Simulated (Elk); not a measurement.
**Si under changes of volume**

One of the cells (20.568 Å³/atom); the others are scaled copies at fixed shape and fractional positions:

```
Si
1.0
     0.00000    2.73988    2.73988
     2.73988    0.00000    2.73988
     2.73988    2.73988    0.00000
Si
2
Cartesian
  2.7399 2.7399 2.7399
  4.1098 4.1098 4.1098
```

* Program: Elk 11.2.3 (patched build)
* Functional: PBEsol
* Potentials or basis: APW+lo converged
* rgkmax: 10
* k mesh: 8 × 8 × 8
* Occupations: fermi-dirac, width 0.05 eV
* Spin: no spin polarisation

| volume (Å³/atom) | energy over the lowest point (meV/atom) | gap on the mesh (eV) |
| --- | --- | --- |
| 18.955 | 18.13 | 0.42 |
| 19.358 | 6.22 | 0.46 |
| 19.761 | 0.00 | 0.49 |
| 20.568 | 2.42 | 0.55 |
| 20.971 | 10.08 | 0.58 |
| 21.375 | ? | ? |

**Question.** What does the run at 21.375 Å³/atom give?

**Answer.** Energy over the lowest point 21.47 meV/atom; gap on the mesh 0.61 eV.

Worked out: A Birch-Murnaghan fit of order 3 (a polynomial in V^(-2/3)) to the other rows has its minimum at 20.05 Å³/atom with B0 = V·E''(V) = 94 GPa and B' = 4.3. It gives 21.50 meV/atom at 21.375 Å³/atom, against the run's 21.47. A straight line through the other rows of the gap, of slope 1.56 eV per unit of ln V, extrapolates to 0.61 eV, against the run's 0.61.

Energies are extrapolated to zero smearing.

Caveats: some core charge leaks from the spheres.

A mesh can miss the band edges.

Run times: 6 timed runs behind this (PBEsol equation of state; inputs of 2 atoms) needed 45 to 51 s of wall time each (median 48 s), on 4 threads of Intel Xeon at 2.5 GHz (Skylake/Cascade Lake). Launch command: `OMP_NUM_THREADS=4 elk`. The hosts were shared with other jobs.
